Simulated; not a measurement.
**BP at fixed geometry**

Aim: for BP, a structure type of another compound, with these elements put in, find gap or metal, charges, bonding, and the stress on the cell. The atoms and the cell stay fixed.

All numbers below are computed with an electronic-structure code (DFT, PBE, no spin polarisation, plane waves, PAW).

**What is known from experiment.**

Cubic BP has the zinc-blende structure ($F\bar{4}3m$), in which each atom forms four short, strong and only weakly polar covalent bonds, making the crystal stiff and its thermal expansion small.

X-ray diffraction gives a lattice parameter of $4.534\ \text{Å}$ for crystals grown from boron dissolved in nickel [1], $4.5356 \pm 0.0009\ \text{Å}$ for powder made by magnesium reduction of $\mathrm{BPO_4}$ [1], and $4.535 \pm 0.001\ \text{Å}$ for a polycrystalline bulk sintered at high pressure and recovered [2]. A metal-flux-grown single crystal gives larger values, $4.5383 \pm 0.0008\ \text{Å}$ at $100\ \text{K}$ and $4.5399 \pm 0.0008\ \text{Å}$ at $300\ \text{K}$ [3]. The full spread, about $0.006\ \text{Å}$, exceeds the change between those two temperatures. Zero-point expansion, absent from a static calculation, is larger still, roughly $0.01\ \text{Å}$. The linear expansion coefficient at room temperature is $(3.2 \pm 0.2) \times 10^{-6}\ \text{K}^{-1}$, from a fit to combined single-crystal X-ray and powder neutron data [3].

The stiffness of the network was measured at $300\ \text{K}$ by compression in neon up to $55\ \text{GPa}$. A Vinet fit to single-crystal data gives $B_0 = 179 \pm 1\ \text{GPa}$ and $B_0' = 3.3 \pm 0.1$ [4]. A Murnaghan fit to two powders and one single crystal together, with the zero-pressure cell volume fixed at $93.45\ \text{Å}^3$, gives $174 \pm 2\ \text{GPa}$ and $3.2 \pm 0.2$ [1]. The form of equation is unlikely to explain the difference, since three forms gave nearly equal results for the single-crystal data [4]. Earlier elastic measurements, quoted in both papers, gave $173\ \text{GPa}$ [1, 4].

Nanoindentation of the sintered bulk yields an isotropic Young's modulus of $362 \pm 36\ \text{GPa}$ and a shear modulus of $157 \pm 16\ \text{GPa}$ [2]. Both rest on a Poisson's ratio of $0.15$, estimated from an earlier experimental bulk modulus of $174\ \text{GPa}$ [2].

The slight polarity of the bonds splits the zone-centre optical mode. In the ambient Raman spectrum the TO component is a very weak band at $794\ \text{cm}^{-1}$ [1]. Nonlinear fits to data taken in neon give zero-pressure slopes of $5.77$ (TO) and $5.38\ \text{cm}^{-1}\,\text{GPa}^{-1}$ (LO) [1]; an earlier LO value, measured in methanol-ethanol and quoted there, is $4.89\ \text{cm}^{-1}\,\text{GPa}^{-1}$ [1]. With $B_0 = 174\ \text{GPa}$, the mode Grüneisen parameters are $1.26$ (TO) and $1.13$ (LO) [1]. The abstract of the same paper prints $1.16$ and $1.04$ [1], but the fitted slopes reproduce the former pair.

Sources

[1] "Boron phosphide under pressure: in situ study by Raman scattering and X-ray diffraction" (2015, arXiv:1505.05714)
[2] "Mechanical properties of boron phosphides" (2019, arXiv:1901.06272)
[3] "Thermal expansion coefficients of high thermal conducting BAs and BP materials" (2019, arXiv:1906.04101)
[4] "Equation of state of single-crystal cubic boron phosphide" (2014, arXiv:1407.1677)

The runs below aren't set against these values.

### Step 1. The cell

Symmetry: F-43m, No. 216, cubic system. The conventional cell has a = 4.845 Å, b = 4.845 Å, c = 4.845 Å, α = 90.00°, β = 90.00°, γ = 90.00°. B (site symmetry -43m) has 4 P at 2.10 Å as nearest neighbours. P (site symmetry -43m) has 4 B at 2.10 Å as nearest neighbours.

The coordinates stand in the input below.

It is a restart: the density comes from an earlier run on this cell.

### Step 2. The calculation

Input file input.yaml:

```yaml
crystal:
  lattice:
    - [0.0, 2.422718, 2.422718]
    - [2.422718, 0.0, 2.422718]
    - [2.422718, 2.422718, 0.0]
  atoms:
    - { symbol: B, position: [0.0, 0.0, 0.0] }
    - { symbol: P, position: [0.25, 0.25, 0.25] }
  symmetry: { tolerance: 0.0003 }
kpoints:
  mp_grid: { grid: [9, 9, 9], shift: [0, 0, 0] }
  band_path:
    path:
      - [0.0, 0.0, 0.0]
      - [-0.5, -0.5, 0.0]
      - [-0.375, -0.375, 0.25]
      - [-0.375, 0.0, 0.375]
      - [0.0, 0.0, 0.0]
      - [0.0, 0.0, 0.5]
      - [-0.5, -0.25, 0.25]
      - [-0.5, -0.5, 0.0]
    npoints: 20
magnetization:
  spin_polarized: false
scf:
  occupations: { method: fermi_dirac }
  lower_state_search: "off"
  max_iter: 200
hamiltonian:
  pseudopotentials: { kind: paw }
  xc: pbe
basis:
  ecutwfc: 420
  fft_grid_basis: typed
output:
  forces: true
  stress: true
  eigenvalues: true
  bader: true
  populations: true
  elf: true
  write_potential: true
  volumetric_format: npy
  dos:
    e_range: [-12, 8]
    de: 0.05
    projected: { site_lists: { B: [B], P: [P] } }
  write_density: true
checkpoint:
  read: saved_state
```

Launch:

```sh
$ dft run input.yaml --threads 1 --pin off --max-ram 2560MiB --backend cpu --events-out ev --progress --plain --runs-dir out
```

The program printed, cut to the lines that bear on the results:

```text
Warning: checkpoint.read: basis.xc_grid differs: saved 1, current 2 (points along each axis for each point of the dense box; where the key is left out runs that use forces, runs that use the stress, dielectric runs by a finite field, finite-displacement phonons, runs of [...]
Warning: RAYON_NUM_THREADS=1 ignored (pool sized by the plan → 1); use --threads N
[...]
Pseudopotentials: kind: paw
Pseudopotential: B, paw, valence charge 3, recommended cutoff 420 eV (normal), B.paw
Pseudopotential: P, paw, valence charge 5, recommended cutoff 420 eV (normal), P.paw
Functional definition: PBE
[...]
Crystal: 2 atoms, lattice volume = 28.441 Å³
Basis set: ecut = 420 eV, 537 PW (Γ), exchange–correlation on 48×48×48 points (8 copies of the dense FFT grid, shifted against one another)
Bands: 8, of which v1, the nominal top of the filled ones, is band 4 counted from 1 (3 counted from 0)
Symmetry: 24 space group operations
Space group: F-43m (ITA 216), of the structure as read, at distance tolerance 9.2e-4 Å
k-points: 35 of 729 (time reversal used)
[...]
SCF iter   1: F=—  HF=-912.066027 eV  |F-HF|=—  |Δ(HF+E_count)|=         —  Δρ=4.28e-4  dr2=3.11e-5  ethr=3.17e-6  ⟨swp⟩=2.5  Hψ=3220  notcnv=0
[...]
SCF iter   4: F=-912.066080 eV  HF=-912.066080 eV  |F-HF|=1.29e-7  |Δ(HF+E_count)|=   3.43e-7  Δρ=1.64e-5  dr2=1.81e-8  ethr=1.25e-9  ⟨swp⟩=9.2  Hψ=2314  notcnv=0
[...]
NSCF: frozen V_eff on 141 k-points
SCF converged after 4 iterations
Free energy (F): -912.066080 eV
[...]
E sigma→0 (E₀):  -912.066071 eV
Entropy (-TS):   -0.000017 eV (-0.009 meV/atom)
Fermi energy:    7.485990 eV
[...]
--- Forces (eV/Å), atoms counted from 1 ---
  atom   1  B      0.00000000    -0.00000000    -0.00000000
  atom   2  P     -0.00000000    -0.00000000     0.00000000
[...]
--- Stress (GPa, compression-positive) ---
      -21.215441      -0.000000      -0.000000
       -0.000000     -21.215441       0.000000
        0.000000       0.000000     -21.215441
  P = ⅓ Tr σ = -21.2154 GPa (-212.154 kbar)
--- Band table (eV; the first three rows and the last of 35) ---
  k-point 0: bands = ["-7.0468", "6.7656", "6.7656", "6.7656", "9.9381", "9.9381", "9.9381", "11.3552"]
[...]
--- Löwdin populations: 2 sites ---
  site symbol       q [e]
     0      B      3.5341
     1      P      4.4118
  spilling = 0.006759 (of n_electrons = 8.000000)
--- Bader charges: 2 sites ---
  site symbol  charge [e]  shift [e]
     0      B      0.3583     0.0022
     1      P     -0.3583     0.0022
  estimated error of the sums over rays = 3.3e-4 e
```

Wall time 16 s (1 thread of Arm Neoverse V2, shared host); peak memory 0.27 GiB.

### Step 3. Forces on the atoms, stress on the cell

All forces vanish by the symmetry of the sites.

Diagonalising the stress gives -21.22, -21.22, -21.22 GPa, so P = -21.22 GPa (positive in compression).

### Step 4. The band path (bands.tsv)

From bands.tsv, levels at the corners of the path, in eV from the valence-band top on the mesh:

| point | band 2 | band 3 | band 4 | band 5 | band 6 | band 7 |
| --- | --- | --- | --- | --- | --- | --- |
| Γ | 0.00 | 0.00 | 0.00 | 3.17 | 3.17 | 3.17 |
| X | -7.62 | -3.42 | -3.42 | 1.66 | 1.84 | 10.33 |
| U | -7.30 | -5.04 | -2.91 | 2.30 | 5.53 | 8.50 |
| K | -7.30 | -5.04 | -2.91 | 2.30 | 5.53 | 8.50 |
| Γ | 0.00 | 0.00 | 0.00 | 3.17 | 3.17 | 3.17 |
| L | -7.72 | -1.50 | -1.50 | 2.68 | 4.57 | 4.57 |
| W | -7.26 | -4.61 | -4.40 | 5.36 | 6.11 | 6.30 |
| X | -7.62 | -3.42 | -3.42 | 1.66 | 1.84 | 10.33 |

The same bands between the corners:

```
distance (1/Å)  band 4  band 5
          0.00    0.00    3.17
          0.39   -1.22    2.52
          0.78   -2.66    1.68
          1.17   -3.37    1.55
          1.39   -3.40    1.74
          1.53   -3.29    1.88
          1.66   -3.09    2.10
          1.83   -2.94    2.47
          2.07   -3.50    4.14
          2.31   -3.31    3.46
          2.55   -2.91    2.30
          2.96   -1.77    3.44
          3.37   -0.59    3.92
          3.79   -0.03    3.23
          4.15   -0.24    3.36
          4.49   -0.94    3.06
          4.82   -1.41    2.75
          5.14   -1.55    2.83
          5.41   -2.20    3.79
          5.69   -3.37    4.53
          5.96   -4.40    5.36
          6.16   -4.23    3.99
          6.35   -3.81    2.55
          6.55   -3.45    1.73
```

### Step 5. Density of states

States per cell by energy window, from dos.tsv and pdos.tsv (tetrahedra; eV from the Fermi level):

| from | to | total | B s | B p | P s | P p |
| --- | --- | --- | --- | --- | --- | --- |
| -9.0 | -8.0 | 0.11 | 0.03 | 0.02 | 0.00 | 0.06 |
| -8.0 | -7.0 | 1.07 | 0.34 | 0.15 | 0.07 | 0.51 |
| -7.0 | -6.0 | 0.36 | 0.08 | 0.07 | 0.04 | 0.16 |
| -6.0 | -5.0 | 0.70 | 0.05 | 0.25 | 0.03 | 0.35 |
| -5.0 | -4.0 | 1.07 | 0.06 | 0.43 | 0.03 | 0.54 |
| -4.0 | -3.0 | 1.28 | 0.04 | 0.55 | 0.02 | 0.66 |
| -3.0 | -2.0 | 1.06 | 0.02 | 0.47 | 0.01 | 0.55 |
| -2.0 | -1.0 | 0.34 | 0.00 | 0.16 | 0.00 | 0.18 |
| -1.0 | 0.0 | 0.01 | 0.00 | 0.00 | 0.00 | 0.01 |
| 0.0 | 1.0 | 0.01 | 0.00 | 0.00 | 0.00 | 0.00 |
| 1.0 | 2.0 | 0.36 | 0.07 | 0.11 | 0.04 | 0.09 |
| 2.0 | 3.0 | 1.47 | 0.23 | 0.51 | 0.20 | 0.32 |

On the mesh the valence top lies at -0.72 eV and the conduction bottom at 0.81 eV on this scale.

### Step 6. How the electrons are shared

By element, from the tables in the log (a charge is positive for electrons lost): Löwdin charges also hold the electrons that the projection spills.

```csv
element,atoms,Bader charge (e),Bader volume (Å³),Löwdin charge (e)
B,1,+0.36,9.1,-0.53
P,1,-0.36,19.4,+0.59
```

The Löwdin projection spills 0.7 % of the electrons and depends on the orbitals chosen; where it disagrees with Bader's partition, neither is an observable.

### Step 7. Fields in real space

Maps in the plane spanned by b and c at height 0.250 along a (axes of the input's cell), one cell: b runs left to right (10 points from zero), c bottom to top (10 points), 60° apart. These are the smooth PAW fields, not the true ones near the nuclei.

Valence density. Ten steps from '0' (0.05 e/Å³) to '9' (0.80 e/Å³), finer at the low end (step k begins (100^(k/10) - 1)/99 of the way up):
```
8887777888
8876555678
8875423468
9987410357
9998641257
9999864457
9836987567
9973998778
8998999888
8899999888
```

ELF. Ten even steps from '0' (0.00) to '9' (0.92):
```
5787667764
6654333456
9863100247
9996200037
9998510036
6435652136
7100586347
9800399658
9981499867
8997699965
```

Atoms within 0.2 Å of the plane, in fractions of b and c: P at (0.25, 0.25).

At the density minimum on some short contacts:

```csv
contact,length (Å),minimum at (fraction),density (e/Å³),ELF
B1–P2,2.098,none clear,–,–
```

```
fraction  B1–P2
     0.2  0.688
     0.3  0.736
     0.4  0.696
     0.5  0.735
     0.6  0.846
     0.7  0.838
     0.8  0.507
```

(Smooth valence density in e/Å³ at fractions of each contact.)

### Step 8. What came out

```
                                      quantity               value
                                 largest force          0.000 eV/Å
                                      pressure           -21.2 GPa
formation energy (elements from separate runs)       -0.24 eV/atom
                           gap (mesh and path)   1.48 eV, indirect
                              least direct gap             3.17 eV
                                 Bader charges  B +0.36, P -0.36 e
```

In words: There is a gap of 1.48 eV, with the least direct gap at 3.17 eV; within 0.7 eV of the edges the states project mainly on P p (51 %) and B p (46 %) below and B p (28 %), P p (25 %) and B s (21 %) above. A semilocal functional usually gives too small a gap. B loses most charge (+0.36 e on average) and P gains most (-0.36 e). At -21.2 GPa the cell is stretched and would shrink. Against the elements' reference phases (alpha-rhombohedral (B12), P black phosphorus; separate runs with the same functional) the formation energy is -0.24 eV per atom, so it holds against falling apart into elements.
